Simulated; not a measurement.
Runs of the program on Te2Pt (Moncheite). Symmetry: P-3m1, No. 164, trigonal system. Conventional cell: a = 4.010 Å, b = 4.010 Å, c = 5.201 Å, α = 90.00°, β = 90.00°, γ = 120.00°. Around Pt (site symmetry -3m) lie 6 Te at 2.66 Å. Around Te (site symmetry 3m) lie 3 Pt at 2.66 Å.

```tsv
task	level	spin	cell	k mesh	points for each segment of the path	gap on the mesh (eV)	pressure (GPa)	relaxed volume (Å³/atom)	largest force (eV/Å)
relaxation of cell and atoms	RPBE	off	relaxed	8 × 8 × 5	-	0.77	0.0	41.55	0.01
band structure	PBEsol	SOC, no magnetisation	as given	6 × 6 × 4	14	none	(c)	-	(a)
band structure	RPBE	off	as given	8 × 8 × 5	14	none	(b)	-	1.07
band structure	BLYP	off	as given	8 × 8 × 5	14	none	15.6	-	1.39
band structure	revPBE	off	as given	8 × 8 × 5	14	none	10.2	-	1.05
relaxation of cell and atoms	revPBE	off	relaxed	8 × 8 × 5	-	-	0.0	27.10	-
```

Alike in all rows: potentials or basis built-in PAW; cutoff (eV) 420; smearing fermi-dirac 0.05 eV.

Fill in the values left out.

(a) 0.79; (b) 10.7; (c) 4.1.

Caveats: the PAW data sets come from PBE, with cores solved anew for the run's functional, which leaves a small shift of forces and pressure; spin-orbit coupling is left out, which moves the levels of the heavy elements (some runs); forces of over 1 eV/Å show positions far from the minimum, so gaps and moduli don't describe the material at rest (some runs); the plane-wave basis is chosen anew once the cell has moved, so the energies of steps on either side of that aren't comparable (some runs); the volume moved by over 15 % (some runs); odd divisions of the mesh miss points on the zone boundary, where band edges often lie, so the gap on the mesh can be too wide (some runs); the volume moved by +72 % from the deposited cell, more than functionals usually miss (some runs).

A k mesh can miss the band edges, and rows without SOC leave out spin-orbit coupling on Pt, Te.

A gap of «none» marks a metal or a gap under the smearing width.

Wall times with 3 atoms in the input: RPBE band structure, 3 s; BLYP band structure, 3 s; revPBE band structure, 4 s; revPBE cell relaxation, 9.5 s; PBEsol band structure with spin-orbit coupling, 41 s; RPBE cell relaxation, 50 s. They ran on 2 threads of AMD EPYC 9R14 (Zen 4). Launch command: `dft run input.yaml --threads 2 --pin off --max-ram 5632MiB --backend cpu --events-out ev --progress --plain --runs-dir out`. Each time covers all that its run computed. The hosts were shared, and the program was a development build.
